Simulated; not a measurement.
# LuPd3 (Pm-3m): scan of one input key

A script is to give a scan of one input key; the system is LuPd3 (Pm-3m).

Program: an electronic-structure code through its Python package. Level of theory: DFT PBEsol, plane waves, PAW. These are calculated values, not measurements.

### 1 The structure

The structure is cubic, space group Pm-3m (No. 221). Conventional cell: a = 4.029 Å, b = 4.029 Å, c = 4.029 Å, α = 90.00°, β = 90.00°, γ = 90.00°. Lu (site symmetry m-3m) is surrounded by 12 Pd at 2.85 Å. Pd (site symmetry 4/mmm) is surrounded by 4 Lu at 2.85 Å and 8 Pd at 2.85 Å.

The script holds or builds the structure itself.

### 2 The code

edit_lupd3.py reads:

```python
# -*- coding: utf-8 -*-
import warnings

import dft as az

warnings.simplefilter("ignore", az.DeckWarning)

lattice = az.Lattice.of(
    [4.029, 0.0, 0.0],
    [0.0, 4.029, 0.0],
    [0.0, 0.0, 4.029],
)
sites = [
    ("Lu", [0.0, 0.0, 0.0]),
    ("Pd", [0.0, 0.5, 0.5]),
    ("Pd", [0.5, 0.0, 0.5]),
    ("Pd", [0.5, 0.5, 0.0]),
]
lupd3 = az.Crystal(lattice=lattice)
for symbol, position in sites:
    lupd3 = lupd3.atom(symbol, position)

base = (
    lupd3.calculation()
    .occupations("fermi_dirac")
    .functional(az.Functional.PBESOL)
    .kpoints(5)
    .band_table()
)
typed = base.input()
rows = []
for value in [4, 6, 9]:
    edited = typed.set(az.key.basis.ecutrho_ratio, value)
    report = az.Session.from_dict(edited).plan().execute().report
    rows.append((value, report["free_energy_ev"], report["n_iterations"], len(report["eigenvalues_ev"][0]) if "eigenvalues_ev" in report else 0))
lines = [",".join(["density ratio", "F eV", "iterations", "bands listed"])] + [",".join(f"{v:.4f}" if isinstance(v, float) else str(v) for v in row) for row in rows]
print("\n".join(lines))
with open("edit.csv", "w") as handle:
    handle.write("\n".join(lines) + "\n")
```

### 3 Running it

Command:

```console
$ python edit_lupd3.py
```

What it wrote:

```text
density ratio,F eV,iterations,bands listed
4,-35335.0629,8,48
6,-35335.0630,8,48
9,-35335.0629,8,48
```

Run time: 6.7 s. Hardware: 1 thread of Intel Xeon Platinum 8488C (Sapphire Rapids), shared host; peak memory 0.47 GiB.

Lines on the test bed's own set-up are left out of the output.

### 4 Run by run

From the records of these 3 runs:

```tsv
run	basis.ecutrho_ratio	energy from run 3 (meV/atom)	SCF cycles	CPU time (s)
1	4	0.00	8	1.4
2	6	0.00	8	1.5
3	9	0.00	8	2.1
```

Energies are free energies F = E - TS of the smeared occupations. 

### 5 Summary of results

| quantity | value |
| --- | --- |
| runs compared | 3 |
| last run but one, from the last | -0.00 meV/atom |
| within 5 meV/atom of the last run from | 4 |

From basis.ecutrho_ratio 4 on, the energy stays within 1 meV/atom of the last run. Caveats:
- No spin polarisation was allowed.
- For a metal this k-point mesh is coarse: on a finer one energies can move by several to tens of meV an atom and pressures by half a GPa or more, differences at one mesh by less.
